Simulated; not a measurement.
MnRh under changes of volume

One of the cells (14.103 Å³/atom); the others are scaled copies at fixed shape and fractional positions:

```xyz
2
Lattice="3.0440 0.0000 0.0000 0.0000 3.0440 0.0000 0.0000 0.0000 3.0440" Properties=species:S:1:pos:R:3 pbc="T T T"
Rh    1.5220    1.5220    1.5220
Mn    0.0000    0.0000    0.0000
```

- Program: an electronic-structure code
- Functional: LDA
- Potentials or basis: built-in PAW
- Cutoff: 420 eV (not typed: the program's choice for these potentials)
- k mesh: 9 × 9 × 9
- Occupations: fermi-dirac, width 0.05 eV
- Spin: collinear spin, ferromagnetic start
- Starting moments: [0.6, 4.0] μB

```csv
volume (Å³/atom),energy over the lowest point (meV/atom),pressure (GPa),moment (μB per cell)
13.257,0.00,-6.2,3.97
13.539,14.53,-10.0,4.02
13.821,35.08,-13.4,4.05
14.103,?,?,?
14.385,92.91,-19.2,4.08
14.667,128.93,-21.6,4.09
14.949,168.88,-23.7,4.10
```

**Question.** What does the run at 14.103 Å³/atom give?

**Answer.** Energy over the lowest point 61.39 meV/atom; pressure -16.5 GPa; moment 4.07 μB per cell.

Worked out: A Birch-Murnaghan fit of order 3 (a polynomial in V^(-2/3)) to the other rows has no minimum within the range. It gives 61.51 meV/atom at 14.103 Å³/atom, against the run's 61.39, and -dE/dV = -16.5 GPa, against -16.5. A parabola through the other rows of the moment, of slope 0.0709 μB per Å³/atom there, gives 4.07 μB, against the run's 4.07.

Energies are extrapolated to zero smearing.

Caveats: the PAW data sets come from PBE, with cores solved anew for the run's functional, which leaves a small shift of forces and pressure.

Time and hardware: 7 timed runs behind this (LDA single point; inputs of 2 atoms) took 3.8 to 5.9 s of wall time each (median 4.8 s), on one thread of Intel Xeon at 2.3 GHz. Launch command: `dft run input.yaml --threads 1 --pin off --max-ram 3584MiB --backend cpu --events-out ev --progress --plain --runs-dir out`. The hosts were shared, and the program was a development build.
